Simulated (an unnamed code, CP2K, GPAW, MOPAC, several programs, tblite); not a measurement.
**Many methods on one cell: NaCuO2 (C2/m)**

NaCuO2 (C2/m) from a database of computed structures, relaxed with r2SCAN in the unnamed code, was computed with several methods. The symmetry is C2/m (No. 12, monoclinic); conventional cell a = 6.390 Å, b = 2.729 Å, c = 6.076 Å, β = 120.8°, 11.38 Å³ an atom. Na is surrounded by 6 O at 2.35–2.38 Å; Cu is surrounded by 4 O at 1.83 Å; O is surrounded by 2 Cu at 1.83 Å and 3 Na at 2.35–2.38 Å. Spin-unpolarised throughout; all numbers are computed.

```cif
data_structure
_symmetry_space_group_name_H-M 'C2/m'
_symmetry_Int_Tables_number 12
_cell_length_a 6.3898
_cell_length_b 2.7292
_cell_length_c 6.0765
_cell_angle_alpha 90.000
_cell_angle_beta 120.774
_cell_angle_gamma 90.000
_cell_volume 91.05
loop_
_atom_site_label
_atom_site_type_symbol
_atom_site_symmetry_multiplicity
_atom_site_Wyckoff_symbol
_atom_site_fract_x
_atom_site_fract_y
_atom_site_fract_z
_atom_site_occupancy
Na1 Na 2 c 0.00000 0.00000 0.50000 1
Cu1 Cu 2 a 0.00000 0.00000 0.00000 1
O1 O 4 i 0.06811 0.50000 0.22707 1
```

Gaps and times are for a single point on this cell; volume and bulk modulus come from each method's own relaxation or energy curve at fixed shape, which is too stiff where a cell has free coordinates or axes. Times are rough, from shared hosts (Arm Neoverse V1), and each method has its own mesh and cell size. A double dagger marks a value from a curve with shape and coordinates held. A star marks a curve whose lowest point is an end point. PM7 (MOPAC), GFN1-xTB (tblite), GFN2-xTB (tblite) treat a cluster of cells at its zone centre, which samples few k points: where these miss a band edge, the gap comes out too large for that reason alone. Gaps from k meshes are read at a limited set of points (mesh, symmetry points, PBE's band edges), so each method's own least gap may be somewhat smaller. xTB and the PM methods were fitted mostly to molecules, and can miss a solid's gap by electronvolts. Minimal bases can be far off for gaps. GLLB-SC's gap includes the derivative discontinuity. d marks a direct gap, i an indirect one (no mark: not told apart), a dash a value that wasn't computed or didn't pass its checks.

```
                              method              kind  gap (eV)  own volume (Å³/atom)  bulk modulus (GPa)  atoms computed  processor time
light PBE (260 eV and a coarse mesh)  light plane-wave    0.60 i                     –                   –               4           1.7 s
                   GFN1-xTB (tblite)     tight binding      1.54               12.65*‡                73*‡             128               –
                                 PBE         semilocal    0.51 i                 12.20                106‡               4            15 s
                   GFN2-xTB (tblite)     tight binding      1.78                     –                   –             128               –
                      PBE/SZV (CP2K)       small basis    0.27 i               12.72*‡               103*‡               4               –
                              r2SCAN         semilocal    0.86 i                 11.38                128‡               4            37 s
                      GLLB-SC (GPAW)   model potential      1.63                     –                   –               4               –
                     PBE/DZVP (CP2K)       small basis    0.63 i                12.14‡                109‡               4               –
              PBE/single zeta (GPAW)       small basis    0.16 i                     –                   –               4               –
                         PM7 (MOPAC)    semi-empirical      8.79                     –                   –             128               –
```

Against r2SCAN (0.86 eV) and with closed or daggered gaps left aside, the nearest gap at the points sampled is that of PBE/DZVP (CP2K) (-0.23 eV) and the farthest that of PM7 (MOPAC) (+7.93 eV). r2SCAN is only a yardstick of convenience: semilocal gaps usually lie below measured ones, which GLLB-SC and hybrids aim to mend.

Volumes against r2SCAN's: PBE +7.2 %.
